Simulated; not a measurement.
# Th2SbN2: settings compared

The input file (plane waves):

```yaml
crystal:
  lattice:
    - [0.0, 4.012094, 0.0]
    - [4.012094, 0.0, 0.0]
    - [2.006047, 2.006047, -6.723156]
  atoms:
    - { symbol: "N", position: [0.25, 0.75, 0.5] }
    - { symbol: "N", position: [0.75, 0.25, 0.5] }
    - { symbol: Sb, position: [0.0, 0.0, 0.0] }
    - { symbol: Th, position: [0.344, 0.344, 0.312] }
    - { symbol: Th, position: [0.656, 0.656, 0.688] }
  symmetry: { tolerance: 0.0003 }
kpoints:
  mp_grid: { grid: [5, 5, 5], shift: [0, 0, 0] }
magnetization:
  spin_polarized: false
scf:
  occupations: { method: fermi_dirac }
hamiltonian:
  pseudopotentials: { kind: paw }
  xc: pbe
basis:
  ecutwfc: 420
output:
  forces: true
  stress: true
  eigenvalues: true
```

Run with:

```bash
dft run input.yaml --threads 1 --pin off --max-ram 2560MiB --backend cpu --events-out ev --progress --plain --runs-dir out
```

Origin of the cell: a database entry, scaled a little.

The smearing width isn't typed, so it takes its default of 0.1 eV.

Output of this run (shortened):

```
Pseudopotentials: kind: paw
Pseudopotential: N, paw, valence charge 5, recommended cutoff 420 eV (normal), N.paw
Pseudopotential: Sb, paw, valence charge 15, recommended cutoff 420 eV (normal), Sb.paw
Pseudopotential: Th, paw, valence charge 12, recommended cutoff 420 eV (normal), Th.paw
Functional definition: PBE
  exchange = pbe_x(kappa = kappa, mu = beta*pi^2/3)
  correlation = pbe_c(beta = beta)
Crystal: 5 atoms, lattice volume = 108.222 Å³
Basis set: ecut = 420 eV, 2107 PW (Γ), exchange–correlation on 54×54×100 points (8 copies of the dense FFT grid, shifted against one another)
Bands: 30, of which v1, the nominal top of the filled ones, is band 25 counted from 1 (24 counted from 0)
Symmetry: 16 space group operations
Space group: I4/mmm (ITA 139), of the structure as read, at distance tolerance 1.4e-3 Å
[… 7 lines left out …]
Initial density: superposition of atomic densities (neutral atoms: chi_scale 0, normalization atom), corrected by the library's trained network
Functional: x = pbe(κ = 0.804, μ = 0.219515), c = pbe(β = 0.066725)
SCF iter   1: F=—  HF=-33727.196494 eV  Δρ=3.83e-3  dr2=1.02e-2
SCF iter   2: F=—  HF=-33727.201152 eV  Δρ=2.23e-3  dr2=3.00e-3
SCF iter   3: F=—  HF=-33727.203461 eV  Δρ=1.12e-3  dr2=1.80e-3
SCF iter   4: F=—  HF=-33727.203527 eV  Δρ=2.27e-4  dr2=4.38e-5
SCF iter   5: F=—  HF=-33727.203547 eV  Δρ=8.00e-5  dr2=7.25e-6
SCF iter   6: F=—  HF=-33727.203549 eV  Δρ=3.13e-5  dr2=1.20e-6
SCF iter   7: F=—  HF=-33727.203549 eV  Δρ=9.95e-6  dr2=1.03e-7
SCF iter   8: F=-33727.203549 eV  HF=-33727.203549 eV  Δρ=7.66e-7  dr2=6.26e-10
SCF 1 converged in 8 iterations: F = -33727.203549 eV  dr2 = 6.26e-10
SCF converged after 8 iterations
Free energy (F): -33727.203549 eV
Harris-Foulkes:  -33727.203549 eV  (|F-HF|=2.33e-10)
Internal energy: -33727.138348 eV  (E = F + TS)
E sigma→0 (E₀):  -33727.170949 eV
Entropy (-TS):   -0.065202 eV (-13.040 meV/atom)
Fermi energy:    12.198688 eV
--- Per-component energies (eV) ---
  E_band       = -122.151363
  E_kinetic    = 921.770272
  E_local      = -2679.827161  (includes V_loc(G=0)·N_el)
  E_nonlocal   = 773.302803
  E_hartree    = 1048.062854
  E_xc         = -1037.497646
  E_vxc        = -605.604656  (∫ρ·V_xc dr)
  E_paw        = -28928.594853  (= ΣΔE_a)
  E_vpaw       = -627.919298  (= ΣTr[D̂ρ^β])
  E_aug_tail   = 0.000183  (compensation charges beyond the density's cutoff)
  E_ewald      = -3824.354799
  E_smearing   = -0.065202  (= −TS)
  Σ components = -33727.203549   (vs F -33727.203549, Δ=0.00e0)
--- Forces (eV/Å), atoms counted from 1 ---
  atom   1  N      0.000000     0.000000    -0.000000
  atom   2  N      0.000000     0.000000    -0.000000
  atom   3  Sb    -0.000000    -0.000000     0.000000
  atom   4  Th     0.000000     0.000000    -2.309223
  atom   5  Th     0.000000     0.000000     2.309223
  max |Σ_I F_I| component: 0.0 eV/Å
--- Stress (GPa, compression-positive) ---
       -0.518399       0.000000       0.000000
        0.000000      -0.518399       0.000000
        0.000000       0.000000      -2.471588
  P = ⅓ Tr σ = -1.1695 GPa (-11.695 kbar)
```

The same input was run again with these changes:

1. `hamiltonian.pseudopotentials` { kind: paw } → { kind: nc, accuracy: standard }; `scf.initial_density.chi_scale` default → 0.1
2. `accuracy` default → high; `scf.convergence.dr2_threshold` default → 1.0e-05; `scf.mixing.algorithm` default → msr1; `scf.mixing.beta` default → 0.05; `scf.mixing.ndim` default → 8
3. `basis.ecutrho_ratio` default → 8
4. `scf.max_iter` default → 2

| run | end | SCF iterations | P (GPa) | max force component (eV/Å) | moment (μB) | ΔE(σ→0) (meV/atom) |
| --- | --- | --- | --- | --- | --- | --- |
| base | converged | 8 | -1.17 | 2.309 | – | 0 |
| 1 | converged | 11 | -3.88 | 2.589 | – | – |
| 2 | converged | 7 | -1.17 | 2.310 | – | 0.00 |
| 3 | converged | 7 | -1.17 | 2.309 | – | 0.00 |
| 4 | SCF not converged | 2 | – | – | – | – |

Energies are compared only where functional, datasets, charge and starting cell are the same.

Caveats of the base run: no moments, though an odd count or open d shells may carry them; no spin-orbit coupling, though heavy elements are present; the database entry stands far from equilibrium and may be faulty; the k mesh is coarse if the cell is a metal.

Run 1: the cutoff lies below the datasets' advice.
Run 2: the SCF threshold is loose for forces.

The base run ran for 8.4 s on 1 thread of Arm Neoverse N1, on a shared host, peak memory 0.43 GiB, from the program's own first density.
